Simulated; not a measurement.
Input for the program (plane-wave DFT, PAW):

```yaml
crystal:
  lattice:
    - [8.0103882432, 0.0, 0.0]
    - [-4.0051941216, 6.9371997128, 0.0]
    - [0.0, 0.0, 23.8494841328]
  atoms:
    - { symbol: As, position: [0.5, 0.0, 0.3354370248] }
    - { symbol: As, position: [0.5, 0.5, 0.3354370248] }
    - { symbol: As, position: [0.0, 0.0, 0.3354370248] }
    - { symbol: As, position: [0.0, 0.5, 0.3354370248] }
    - { symbol: Al, position: [0.1666666667, 0.8333333333, 0.3697168784] }
    - { symbol: Al, position: [0.1666666667, 0.3333333333, 0.3697168784] }
    - { symbol: Al, position: [0.6666666667, 0.8333333333, 0.3697168784] }
    - { symbol: Al, position: [0.6666666667, 0.3333333333, 0.3697168784] }
    - { symbol: As, position: [0.6785686875, 0.8397654203, 0.4809994801] }
    - { symbol: As, position: [0.6657638671, 0.3331577149, 0.4863271948] }
    - { symbol: As, position: [0.1580344875, 0.8421777023, 0.4820288044] }
    - { symbol: As, position: [0.1582820529, 0.3167794953, 0.4822364606] }
    - { symbol: Al, position: [0.3300107222, 0.6654808772, 0.4898402269] }
    - { symbol: Al, position: [0.340930391, 0.1709525184, 0.4448813671] }
    - { symbol: Al, position: [0.8290162629, 0.6591873601, 0.4458595443] }
    - { symbol: Al, position: [0.8295079999, 0.1708597231, 0.4458398156] }
    - { symbol: C, position: [0.442236648, 0.7259075916, 0.6078474959] }
    - { symbol: O, position: [0.3121997287, 0.657994907, 0.5720534109] }
    - { symbol: H, position: [0.5953500234, 0.804210662, 0.5952295915] }
    - { symbol: H, position: [0.4016131258, 0.7063548336, 0.6524881795] }
basis:
  ecutwfc: 420
kpoints:
  mp_grid: { grid: [2, 2, 1] }
hamiltonian:
  xc: pbe
  dispersion: d3bj
scf:
  occupations: { method: gaussian, width: 0.05 }
output:
  forces: true
  eigenvalues: true
  write_density: true
  volumetric_format: npy
efield:
  axis: 3
  dipole_correction: true
  ramp_width: 0.04
```

Command:
```bash
dft run input.yaml --threads 4 --pin off --max-ram 10240MiB --backend cpu --events-out ev --progress --plain --runs-dir out
```

Computed with DFT PBE+D3(BJ), scalar-relativistic, plane waves, PAW.

Part of what the program printed, abridged:

```
Pseudopotentials: kind: paw
Pseudopotential: As, paw, valence charge 15, recommended cutoff 420 eV (normal)
Pseudopotential: Al, paw, valence charge 3, recommended cutoff 420 eV (normal)
Pseudopotential: C, paw, valence charge 4, recommended cutoff 420 eV (normal)
Pseudopotential: O, paw, valence charge 6, recommended cutoff 420 eV (normal)
Pseudopotential: H, paw, valence charge 1, recommended cutoff 420 eV (normal)
Functional definition: PBE
Crystal: 20 atoms, lattice volume = 1325.308 Å³
Basis set: ecut = 420 eV, 25993 PW (Γ), exchange–correlation on 108×108×320 points (8 copies of the dense FFT grid, shifted against one another)
Bands: 98, of which v1, the nominal top of the filled ones, is band 78 counted from 1 (77 counted from 0)
Symmetry: 1 space group operations
Space group: P1 (ITA 1), of the structure as read, at distance tolerance 1.1e-4 Å
k-points: 4
Initial density: superposition of atomic densities (neutral atoms: chi_scale 0, normalization atom), corrected by the library's trained network
Initial wavefunctions: pseudopotential atomic-orbital guess
Functional: x = pbe(κ = 0.804, μ = 0.21951497), c = pbe(β = 0.06672455)
SCF iter   1: F=—  HF=-44004.049880 eV  |F-HF|=—  |Δ(HF+E_count)|=         —  Δρ=3.80e-3  dr2=1.07e0  ethr=1.77e-3  p=0.276 e·Å  D=3.77e-2 V/Å  ΔV_dip=-0.90 eV  dr2_dipole=3.62e-1  V_vac-E_F(+/−)=4.59/5.48 eV  ⟨swp⟩=7.8  Hψ=1734  notcnv=0  defer=20
efield: sawtooth ramp at fractional position 0.9740 (placed from the atoms, in the widest stretch of the axis that holds none; the zero of the levels goes with the place), width 0.0400; the density the first Hamiltonian is built on has a dipole p = 0.276 e·Å; the dipole correction subtracts the counter field D = 3.77e-2 V/Å, which shifts the + side's vacuum level by -0.90 eV against the − side's; the planar-averaged density in the ramp window peaks in size at 8.8e-6 e/Å³
SCF iter   2: F=—  HF=-44004.829221 eV  |F-HF|=—  |Δ(HF+E_count)|=   7.79e-1  Δρ=2.20e-2  dr2=3.47e1  ethr=6.87e-4  p=0.933 e·Å  D=1.27e-1 V/Å  ΔV_dip=-3.04 eV  dr2_dipole=1.05e1  V_vac-E_F(+/−)=3.21/6.24 eV  ⟨swp⟩=3.0  Hψ=634  notcnv=0  defer=63  recentre
SCF iter   3: F=—  HF=-44003.975311 eV  |F-HF|=—  |Δ(HF+E_count)|=   8.54e-1  Δρ=3.40e-3  dr2=7.75e-1  ethr=6.87e-4  p=0.365 e·Å  D=4.98e-2 V/Å  ΔV_dip=-1.19 eV  dr2_dipole=2.32e-1  V_vac-E_F(+/−)=4.32/5.51 eV  ⟨swp⟩=3.0  Hψ=629  notcnv=0  defer=36
SCF iter   4: F=—  HF=-44003.849090 eV  |F-HF|=—  |Δ(HF+E_count)|=   1.26e-1  Δρ=2.34e-3  dr2=3.68e-1  ethr=4.97e-4  p=0.481 e·Å  D=6.57e-2 V/Å  ΔV_dip=-1.57 eV  dr2_dipole=1.25e-1  V_vac-E_F(+/−)=3.92/5.48 eV  ⟨swp⟩=2.0  Hψ=456  notcnv=0  defer=54
SCF iter   5: F=—  HF=-44003.778167 eV  |F-HF|=—  |Δ(HF+E_count)|=   7.09e-2  Δρ=1.02e-3  dr2=3.92e-2  ethr=2.36e-4  p=0.623 e·Å  D=8.51e-2 V/Å  ΔV_dip=-2.03 eV  dr2_dipole=9.34e-3  V_vac-E_F(+/−)=3.54/5.57 eV  ⟨swp⟩=2.0  Hψ=456  notcnv=0  defer=63
SCF iter   6: F=—  HF=-44004.207920 eV  |F-HF|=—  |Δ(HF+E_count)|=   4.30e-1  Δρ=1.90e-2  dr2=2.06e1  ethr=2.52e-5  p=0.851 e·Å  D=1.16e-1 V/Å  ΔV_dip=-2.77 eV  dr2_dipole=5.36e0  V_vac-E_F(+/−)=3.13/5.90 eV  ⟨swp⟩=3.0  Hψ=676  notcnv=0  defer=60  recentre
SCF iter   7: F=—  HF=-44003.774237 eV  |F-HF|=—  |Δ(HF+E_count)|=   4.34e-1  Δρ=8.68e-4  dr2=2.73e-2  ethr=2.52e-5  p=0.719 e·Å  D=9.82e-2 V/Å  ΔV_dip=-2.34 eV  dr2_dipole=3.37e-3  V_vac-E_F(+/−)=3.30/5.65 eV  ⟨swp⟩=3.0  Hψ=636  notcnv=0  defer=60
SCF iter   8: F=—  HF=-44003.783938 eV  |F-HF|=—  |Δ(HF+E_count)|=   9.70e-3  Δρ=1.23e-3  dr2=8.74e-2  ethr=1.75e-5  p=0.658 e·Å  D=8.98e-2 V/Å  ΔV_dip=-2.14 eV  dr2_dipole=2.31e-2  V_vac-E_F(+/−)=3.38/5.53 eV  ⟨swp⟩=2.0  Hψ=486  notcnv=0  defer=60  recentre
SCF iter   9: F=—  HF=-44003.772774 eV  |F-HF|=—  |Δ(HF+E_count)|=   1.12e-2  Δρ=4.31e-4  dr2=9.04e-3  ethr=1.75e-5  p=0.699 e·Å  D=9.55e-2 V/Å  ΔV_dip=-2.28 eV  dr2_dipole=2.32e-3  V_vac-E_F(+/−)=3.32/5.59 eV  ⟨swp⟩=2.0  Hψ=470  notcnv=0  defer=60
SCF iter  10: F=—  HF=-44003.772145 eV  |F-HF|=—  |Δ(HF+E_count)|=   6.29e-4  Δρ=2.19e-4  dr2=2.10e-3  ethr=5.79e-6  p=0.708 e·Å  D=9.67e-2 V/Å  ΔV_dip=-2.31 eV  dr2_dipole=4.59e-4  V_vac-E_F(+/−)=3.30/5.61 eV  ⟨swp⟩=1.0  Hψ=329  notcnv=0  defer=60
SCF iter  11: F=—  HF=-44003.772012 eV  |F-HF|=—  |Δ(HF+E_count)|=   1.33e-4  Δρ=9.53e-5  dr2=3.84e-4  ethr=1.35e-6  p=0.716 e·Å  D=9.77e-2 V/Å  ΔV_dip=-2.33 eV  dr2_dipole=1.05e-5  V_vac-E_F(+/−)=3.29/5.62 eV  ⟨swp⟩=2.0  Hψ=433  notcnv=0  defer=60
SCF iter  12: F=—  HF=-44003.772155 eV  |F-HF|=—  |Δ(HF+E_count)|=   1.43e-4  Δρ=1.74e-4  dr2=1.64e-3  ethr=2.46e-7  p=0.709 e·Å  D=9.67e-2 V/Å  ΔV_dip=-2.31 eV  dr2_dipole=4.17e-4  V_vac-E_F(+/−)=3.30/5.61 eV  ⟨swp⟩=2.0  Hψ=475  notcnv=0  defer=60  recentre
SCF iter  13: F=—  HF=-44003.772002 eV  |F-HF|=—  |Δ(HF+E_count)|=   1.52e-4  Δρ=7.27e-5  dr2=2.43e-4  ethr=2.46e-7  p=0.712 e·Å  D=9.73e-2 V/Å  ΔV_dip=-2.32 eV  dr2_dipole=4.26e-5  V_vac-E_F(+/−)=3.29/5.61 eV  ⟨swp⟩=2.0  Hψ=472  notcnv=0  defer=60
SCF iter  14: F=—  HF=-44003.771988 eV  |F-HF|=—  |Δ(HF+E_count)|=   1.44e-5  Δρ=3.06e-5  dr2=4.39e-5  ethr=1.56e-7  p=0.713 e·Å  D=9.73e-2 V/Å  ΔV_dip=-2.32 eV  dr2_dipole=7.54e-6  V_vac-E_F(+/−)=3.29/5.62 eV  ⟨swp⟩=2.0  Hψ=366  notcnv=0  defer=60
SCF iter  15: F=—  HF=-44003.772308 eV  |F-HF|=—  |Δ(HF+E_count)|=   3.20e-4  Δρ=1.69e-5  dr2=1.56e-5  ethr=2.81e-8  p=0.713 e·Å  D=9.73e-2 V/Å  ΔV_dip=-2.32 eV  dr2_dipole=4.04e-6  V_vac-E_F(+/−)=3.29/5.62 eV  ⟨swp⟩=2.0  Hψ=477  notcnv=0  defer=60
SCF iter  16: F=—  HF=-44003.772306 eV  |F-HF|=—  |Δ(HF+E_count)|=   1.55e-6  Δρ=2.24e-6  dr2=3.09e-7  ethr=9.98e-9  p=0.713 e·Å  D=9.74e-2 V/Å  ΔV_dip=-2.32 eV  dr2_dipole=7.85e-8  V_vac-E_F(+/−)=3.29/5.62 eV  ⟨swp⟩=2.0  Hψ=333  notcnv=0  defer=60
SCF iter  17: F=-44003.772307 eV  HF=-44003.772307 eV  |F-HF|=1.14e-7  |Δ(HF+E_count)|=   2.48e-7  Δρ=6.29e-7  dr2=7.13e-9  ethr=6.41e-11  p=0.713 e·Å  D=9.74e-2 V/Å  ΔV_dip=-2.32 eV  dr2_dipole=6.90e-10  V_vac-E_F(+/−)=3.29/5.62 eV  ⟨swp⟩=18.0  Hψ=2266  notcnv=0
SCF 1 converged in 17 iterations: F = -44003.772307 eV  dr2 = 7.13e-9
SCF converged after 17 iterations
Free energy (F): -44003.772307 eV
Harris-Foulkes:  -44003.772307 eV  (|F-HF|=1.14e-7)
Internal energy: -44003.772303 eV  (E = F + TS)
E sigma→0 (E₀):  -44003.772305 eV
Entropy (-TS):   -0.000004 eV ( 0.000 meV/atom)
Fermi energy:    -1.157067 eV
Dipole field:    D = 0.097377 V/Å  (p = 0.713199 e·Å, saw-weighted, corrected)
Work function:   Φ+ = 3.2941 eV   Φ− = 5.6165 eV
Levels:          The Fermi level and band energies are counted from a zero that moves with the ramp; work functions are not
--- Per-component energies (eV) ---
  E_band       = -3366.832376
  E_kinetic    = 1296.968901
  E_local      = -97481.661431  (includes V_loc(G=0)·N_el)
  E_nonlocal   = -5204.702298
  E_hartree    = 48623.943136
  E_xc         = -1085.758905
  E_vxc        = -1034.550734  (∫ρ·V_xc dr)
  E_paw        = -18678.373040  (= ΣΔE_a)
  E_vpaw       = 1783.763365  (= ΣTr[D̂ρ^β])
  E_aug_tail   = -0.000180  (compensation charges beyond the density's cutoff)
  E_efield     = 0.034725  (sawtooth field / dipole correction)
  E_vefield    = 25.454937  (∫n·V_field dr)
  E_ewald      = 28529.591677
  E_disp       = -3.814888  (pairwise vdW)
  E_smearing   = -0.000004  (= −TS)
--- Forces (eV/Å), atoms counted from 1 ---
  atom   1  As    -0.00928433     0.29100847    -0.05815700
  atom   2  As     0.24941321    -0.15843907    -0.05397390
  atom   3  As    -0.00563866    -0.00185813     0.13148177
  atom   4  As    -0.23324448    -0.13975760    -0.06778186
  atom   5  Al     0.17858457    -0.11268247     0.16383417
  atom   6  Al    -0.01433504     0.21172967     0.16275794
  atom   7  Al    -0.18872890    -0.10087108     0.14028418
  atom   8  Al     0.02200130     0.01208483    -0.41682834
  atom   9  As     0.00058254    -0.00003548    -0.00239712
  atom  10  As     0.00019025     0.00081233     0.00185049
  atom  11  As     0.00023313    -0.00253066     0.00070105
  atom  12  As    -0.00149114     0.00104474     0.00041382
  atom  13  Al     0.00088084     0.00214411     0.00672357
  atom  14  Al    -0.00059743    -0.00098302    -0.00392572
  atom  15  Al     0.00117358     0.00139619    -0.00132364
  atom  16  Al     0.00144716    -0.00014039    -0.00085266
  atom  17  C      0.00399288    -0.00181376     0.00641196
  atom  18  O     -0.00645359    -0.00336814    -0.00498792
  atom  19  H      0.00046721     0.00079752    -0.00073550
  atom  20  H      0.00081756     0.00146878    -0.00340488
--- Band table (eV) ---
  k-point 0: bands = ["-35.9199", "-35.9169", "-35.9164", "-35.9021", "-35.9019", "-35.8992", "-35.8980", "-35.8952", "-35.8942", "-35.8892", "-35.8880", "-35.8776", "-35.8737", "-35.8699", "-35.8691", "-35.8650", "-35.8639", "-35.8619", "-35.8462", "-35.8452", "-35.4397", "-35.4390", "-35.4342", "-35.4303", "-35.4255", "-35.4243", "-35.4221", "-35.4211", "-35.4196", "-35.4147", "-35.4119", "-35.4088", "-35.4040", "-35.4013", "-35.3908", "-35.3862", "-35.3849", "-35.3796", "-35.3750", "-35.3738", "-25.0175", "-14.1074", "-13.0166", "-11.8758", "-11.7461", "-11.7113", "-11.7080", "-10.9025", "-10.8803", "-10.8758", "-10.6267", "-10.0342", "-8.4302", "-7.2182", "-7.1840", "-6.8254", "-6.3377", ...
  k-point 1: bands = ["-35.9199", "-35.9169", "-35.9164", "-35.9020", "-35.9019", "-35.8992", "-35.8981", "-35.8952", "-35.8942", "-35.8890", "-35.8881", "-35.8776", "-35.8737", "-35.8699", "-35.8691", "-35.8649", "-35.8640", "-35.8620", "-35.8462", "-35.8452", "-35.4397", "-35.4390", "-35.4342", "-35.4303", "-35.4255", "-35.4242", "-35.4222", "-35.4211", "-35.4195", "-35.4147", "-35.4119", "-35.4087", "-35.4040", "-35.4013", "-35.3908", "-35.3861", "-35.3851", "-35.3796", "-35.3749", "-35.3739", "-25.0175", "-14.1051", "-12.5651", "-12.4573", "-11.7912", "-11.7469", "-11.4349", "-11.4024", "-10.8742", "-10.8688", "-10.5933", "-10.0209", "-8.4296", "-6.7426", "-6.5708", "-6.0915", "-6.0098", ...
  k-point 2: bands = ["-35.9199", "-35.9169", "-35.9164", "-35.9020", "-35.9019", "-35.8992", "-35.8980", "-35.8953", "-35.8943", "-35.8891", "-35.8880", "-35.8776", "-35.8737", "-35.8699", "-35.8691", "-35.8650", "-35.8639", "-35.8620", "-35.8462", "-35.8452", "-35.4397", "-35.4390", "-35.4342", "-35.4303", "-35.4255", "-35.4243", "-35.4221", "-35.4211", "-35.4196", "-35.4147", "-35.4119", "-35.4088", "-35.4040", "-35.4013", "-35.3908", "-35.3861", "-35.3851", "-35.3796", "-35.3749", "-35.3739", "-25.0175", "-14.1069", "-12.5477", "-12.4601", "-11.8109", "-11.7517", "-11.4197", "-11.4079", "-10.8811", "-10.8676", "-10.5752", "-10.0422", "-8.4175", "-6.7354", "-6.5328", "-6.0712", "-6.0064", ...
  k-point 3: bands = ["-35.9199", "-35.9169", "-35.9164", "-35.9020", "-35.9019", "-35.8992", "-35.8981", "-35.8952", "-35.8943", "-35.8890", "-35.8881", "-35.8776", "-35.8737", "-35.8699", "-35.8691", "-35.8649", "-35.8640", "-35.8620", "-35.8462", "-35.8452", "-35.4397", "-35.4390", "-35.4342", "-35.4303", "-35.4255", "-35.4242", "-35.4222", "-35.4211", "-35.4195", "-35.4147", "-35.4119", "-35.4087", "-35.4041", "-35.4013", "-35.3908", "-35.3862", "-35.3850", "-35.3796", "-35.3750", "-35.3739", "-25.0175", "-14.1051", "-12.5646", "-12.4579", "-11.7906", "-11.7479", "-11.4363", "-11.4012", "-10.8753", "-10.8673", "-10.5925", "-10.0209", "-8.4298", "-6.7458", "-6.5720", "-6.0916", "-6.0108", ...
```

The calculation finished and met its thresholds.

Time: 33 s on 4 threads of AMD EPYC (Zen 3) (shared host), peak memory 2.9 GiB.